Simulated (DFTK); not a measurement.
# SnS (F-43m) in DFTK: reference runs

Reference runs on SnS: the cell as given.

All numbers are computed with DFTK 0.8.2; they aren't measurements. Logs are shortened: lines on timing, memory, paths and dates and some standing lists are left out, and cuts for length are marked.

## 1. Starting point

It takes space group F-43m (No. 216, cubic). Conventional cell: a = 6.530 Å, b = 6.530 Å, c = 6.530 Å, α = 90.00°, β = 90.00°, γ = 90.00°. Sn (site symmetry -43m) has 4 S at 2.83 Å as nearest neighbours. S (site symmetry -43m) has 4 Sn at 2.83 Å as nearest neighbours.

Measurements of this composition are mostly on another form, of space group No. 62.

## 2. Single point, PBE

Input file run.jl:

```julia
using DFTK
using PseudoPotentialData
using Unitful, UnitfulAtomic
using LinearAlgebra, Printf
include("save.jl")
disable_threading()

# lattice vectors are the columns
lattice = austrip(1u"Å") * [           0.0       3.265142       3.265142;
                 3.265142            0.0       3.265142;
                 3.265142       3.265142            0.0]
symbols   = [:Sn, :S]
positions = [[0.0, 0.0, 0.0],
             [0.25, 0.25, 0.25]]
pseudopotentials = PseudoFamily("dojo.nc.sr.pbe.v0_4_1.standard.upf")
elements = Dict(s => ElementPsp(s, pseudopotentials) for s in unique(symbols))
atoms    = [elements[s] for s in symbols]

build_model(lattice, positions; symmetries=true) =
    model_DFT(lattice, atoms, positions;
              functionals=PBE(),
              temperature=austrip(0.05u"eV"),
              smearing=Smearing.FermiDirac(),
              symmetries)
Ecut  = 36.0  # hartree
kgrid = [7, 7, 7]
tol   = 1e-6
to_GPa = ustrip(uconvert(u"GPa", 1u"hartree/bohr^3"))

model = build_model(lattice, positions)
basis = PlaneWaveBasis(model; Ecut, kgrid)
display(basis)
scfres = self_consistent_field(basis;
                               tol,
                               nbandsalg=AdaptiveBands(model; n_bands_converge=15))
display(scfres.energies)
@printf "Fermi level: %.6f eV\n" ustrip(auconvert(u"eV", something(scfres.εF, NaN)))
forces = compute_forces_cart(scfres)
println("Forces (eV/Å)")
for (s, f) in zip(symbols, forces)
    @printf "%-3s %12.6f %12.6f %12.6f\n" s ustrip.(auconvert.(u"eV/Å", f))...
end
stress = compute_stresses_cart(scfres)
println("Stress (GPa)")
display(round.(stress * to_GPa; digits=4))
println("Levels at the first k-point (eV): ", round.(ustrip.(auconvert.(u"eV", scfres.eigenvalues[1])); digits=4))
save_scf!(scfres; forces, stress)
```

Potentials or basis: dojo.nc.sr.pbe.v0_4_1.standard.upf (PBE).

Launch:

```
> julia --threads=1 run.jl  # save.jl only writes the numbers to a file and isn't shown; printed stress counts tension as positive; times include loading and compiling
```

Standard output:

```text
PlaneWaveBasis discretization:

    Ecut                 : 36.0 Ha
    fft_size             : (50, 50, 50), 125000 total points
    kgrid                : MonkhorstPack([7, 7, 7])
    num.   red. kpoints  : 343
    num. irred. kpoints  : 30

    Discretized Model(gga_x_pbe+gga_c_pbe, 3D):
        lattice (in Bohr)    : [0         , 6.17022   , 6.17022   ]
                               [6.17022   , 0         , 6.17022   ]
                               [6.17022   , 6.17022   , 0         ]
        unit cell volume     : 469.82 Bohr³

        atoms                : SSn
        pseudopot. family    : PseudoFamily("dojo.nc.sr.pbe.v0_4_1.standard.upf")

        num. electrons       : 20
        spin polarization    : none
        temperature          : 0.0018375 Ha
        smearing             : DFTK.Smearing.FermiDirac()

        terms                : Kinetic()
                               AtomicLocal()
                               AtomicNonlocal()
                               Ewald(nothing)
                               PspCorrection()
                               Hartree()
                               Xc(gga_x_pbe, gga_c_pbe)
                               Entropy()
n     Energy            log10(ΔE)   log10(Δρ)   Diag   Δtime
---   ---------------   ---------   ---------   ----   ------
  1   -89.81351083375                   -0.95    4.8    12.1s
  2   -89.85338816240       -1.40       -1.49    1.4    6.27s
  3   -89.85706217812       -2.43       -1.96    3.0    7.07s
  4   -89.85711630350       -4.27       -2.48    1.5    5.00s
  5   -89.85712572310       -5.03       -2.94    2.4    6.81s
  6   -89.85712685657       -5.95       -3.18    3.0    6.52s
  7   -89.85712703565       -6.75       -3.71    1.1    5.37s
  8   -89.85712707690       -7.38       -4.10    2.9    6.66s
  9   -89.85712707886       -8.71       -4.41    1.3    4.79s
 10   -89.85712707984       -9.01       -4.77    2.1    7.39s
 11   -89.85712707998       -9.85       -5.41    1.4    5.04s
 12   -89.85712708000      -10.71       -6.22    2.8    6.61s
Energy breakdown (in Ha):
    Kinetic             50.7465665
    AtomicLocal         -73.2165367
    AtomicNonlocal      -20.8308735
    Ewald               -48.5563092
    PspCorrection       1.7738308
    Hartree             25.3776110
    Xc                  -25.1513907
    Entropy             -0.0000253

    total               -89.857127080000
Fermi level: 2.609945 eV
Forces (eV/Å)
Sn      0.000000     0.000000     0.000000
S      -0.000000    -0.000000    -0.000000
Stress (GPa)
3×3 StaticArraysCore.SMatrix{3, 3, Float64, 9} with indices SOneTo(3)×SOneTo(3):
  0.028  0.0    0.0
 -0.0    0.028  0.0
  0.0    0.0    0.028
Levels at the first k-point (eV): [-19.128, -19.128, -19.128, -19.117, -19.117, -10.4315, -2.453, 0.1665, 0.1665, 0.1665, 4.353, 4.353, 4.353, 7.9966, 10.2792, 10.2792, 11.7078, 11.7078]
```

Wall time 3.5 min (1 thread of AMD EPYC 7B13 (Zen 3), shared host); peak memory 1.8 GiB.

What came out:

| Item | Value |
| --- | --- |
| Free energy | -2445.1370 eV |
| Pressure | 0.0 GPa |
| Band gap on the k mesh | 0.40 eV, indirect (least direct gap 0.81 eV) |

Caveat: spin-orbit coupling is left out, which moves the levels of the heavy elements; an odd mesh through Γ misses points on the zone boundary, where band edges often lie.
